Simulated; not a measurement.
Nb (Im-3m): from strained cells to moduli

```
CELL_PARAMETERS angstrom
-1.65161 1.65161 1.65161
1.65161 -1.65161 1.65161
1.65161 1.65161 -1.65161
ATOMIC_POSITIONS crystal
Nb 0.00000 0.00000 0.00000
```

Unless marked otherwise, the numbers come from r²SCAN, all-electron LAPW, scalar-relativistic. k mesh 26×26×26, strains of ±0.008, Fermi-Dirac smearing of 0.050 eV, basis error target 1 meV/atom. The cell was relaxed by PAW under this functional.

The cell is cubic and carries a residual pressure of -0.01 GPa at this level. Each strain component that symmetry leaves independent is applied at ±0.008 and ±0.016, the ions relax wherever a strain frees them, and the stress (tension positive, GPa) is read. Shears are engineering strains, γ = 2ε.

```tsv
strain	size	σxx	σyy	σzz	σyz	σxz	σxy
xx	-0.016	-4.2006	-2.2774	-2.2774	0.0000	0.0000	0.0000
xx	-0.008	-2.0647	-1.1055	-1.1055	0.0000	0.0000	0.0000
xx	+0.008	2.0065	1.0748	1.0748	0.0000	0.0000	0.0000
xx	+0.016	3.9173	2.0970	2.0970	0.0000	0.0000	0.0000
yz	-0.016	-0.0517	0.0177	0.0177	-0.2509	0.0000	0.0000
yz	-0.008	-0.0074	0.0119	0.0119	-0.1339	0.0000	0.0000
yz	+0.008	-0.0074	0.0119	0.0119	0.1339	0.0000	0.0000
yz	+0.016	-0.0517	0.0177	0.0177	0.2509	0.0000	0.0000
```

The slope is [8(σ(+δ) − σ(−δ)) − (σ(+2δ) − σ(−2δ))]/(12δ), and the program imposes the crystal's symmetry on the matrix.

Question: What are the independent elastic constants?

Answer: C11 = 254.7, C12 = 136.1, C44 = 17.1 GPa.

Question: Do they meet the Born conditions?

Answer: C11 − C12 = 118.6, C11 + 2C12 = 527.0 and C44 = 17.1 GPa must all be positive, so the crystal is elastically stable; that says nothing yet of its phonons.

Question: What moduli does a random aggregate of grains have?

Answer: B = (C11 + 2C12)/3 = 175.7 GPa. G_V = (C11 − C12 + 3C44)/5 = 34.0 and G_R = 5(C11 − C12)C44/(4C44 + 3(C11 − C12)) = 23.9, so G_H = 28.9 GPa. Then E = 9BG/(3B + G) = 82.3 GPa, ν = (3B − 2G)/(6B + 2G) = 0.422 and B/G = 6.07, on the ductile side of Pugh's 1.75 (a rule of thumb).

Question: With the density of 8.561 g/cm³, how fast does sound travel, and what Debye temperature follows?

Answer: 

| direction | slow (m/s) | middle (m/s) | fast (m/s) |
| --- | --- | --- | --- |
| [100] | 1413 | 1413 | 5455 |
| [110] | 1413 | 2632 | 4982 |
| [111] | 2298 | 2298 | 4815 |

The mean of v⁻³ over directions and branches gives v_m = 2021 m/s and θ_D = (ħ/k_B) v_m (6π²n)^(1/3) = 229 K, n being atoms per volume. Young's modulus spans 50 to 160 GPa over directions, and the universal anisotropy index is 2.11.

Question: How far do the constants move if PAW replaces LAPW in the same cell?

Answer: 

```json
{"constant": "C11", "LAPW (GPa)": "254.7", "PAW (GPa)": "254.5", "difference": "-0.2"}
{"constant": "C12", "LAPW (GPa)": "136.1", "PAW (GPa)": "136.1", "difference": "0.0"}
{"constant": "C44", "LAPW (GPa)": "17.1", "PAW (GPa)": "16.7", "difference": "-0.4"}
```

Limits of these numbers: responses of metals move with mesh and smearing; C44 of V, Nb and Ta is known to come out low; slopes at the two strain sizes disagree; the frozen-core PAW files of the compared runs were fitted under PBE, their cores solved anew for this functional.

Timing: of two timed runs behind this (r2SCAN elastic-constant), the shorter needed 2.1 min of wall time and the longer 6.2 min, on one thread of AMD EPYC 9R45 (Zen 5). Launch command: `dft run input.yaml --threads 1 --pin off --max-ram 2560MiB --backend cpu --events-out ev --progress --plain --runs-dir out`. The hosts were shared, and the program was a development build.
